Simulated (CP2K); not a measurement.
Runs of CP2K 2026.2 on Cu3Pd. It takes space group Pm-3m (No. 221, cubic). The conventional cell has a = 3.690 Å, b = 3.690 Å, c = 3.690 Å, α = 90.00°, β = 90.00°, γ = 90.00°. Pd (site symmetry m-3m) is surrounded by 12 Cu at 2.61 Å. Cu (site symmetry 4/mmm) has 4 Pd at 2.61 Å and 8 Cu at 2.61 Å as nearest neighbours. 

| potentials or basis | gap on the mesh (eV) | pressure (GPa) |
| --- | --- | --- |
| POTENTIAL_UZH Pd GTH-PBE-q18, Cu GTH-PBE-q11; ccGRB-D basis | none | 10.4 |
| GTH_POTENTIALS Pd GTH-PBE-q18, Cu GTH-PBE-q11; TZVP-MOLOPT-SR-GTH basis | none | 6.1 |
| POTENTIAL_UZH Pd GTH-PBE-q18, Cu GTH-PBE-q11; TZVP-MOLOPT-PBE-GTH basis | none | 5.6 |
| GTH_POTENTIALS Pd GTH-PBE-q18, Cu GTH-PBE-q11; DZVP-MOLOPT-SR-GTH basis | none | (a) |
| POTENTIAL_UZH Pd GTH-PBE-q18, Cu GTH-PBE-q11; TZV2P-MOLOPT-PBE-GTH basis | none | 5.6 |

Alike in all rows: task single point; level PBE; no spin polarisation; cell as given; k mesh 7 × 7 × 7; smearing fermi-dirac 0.05 eV.

Fill in the values left out.

(a) 6.5.

Caveats: the basis of atomic orbitals isn't converged, which shifts pressures, moduli and gaps.

A k mesh can miss the band edges, and the runs leave out spin-orbit coupling on Pd.

A gap of «none» marks a metal or a gap under the smearing width.

Run times: 5 timed runs behind this (PBE single point; inputs of 4 atoms) needed 58 s to 5.2 min of wall time each (median 2.6 min), on one thread of Arm Neoverse V2. Launch command: `OMP_NUM_THREADS=1 cp2k.psmp -i cu3pd_scf.inp -o cu3pd_scf.out`. The hosts were shared, so the times are rough.
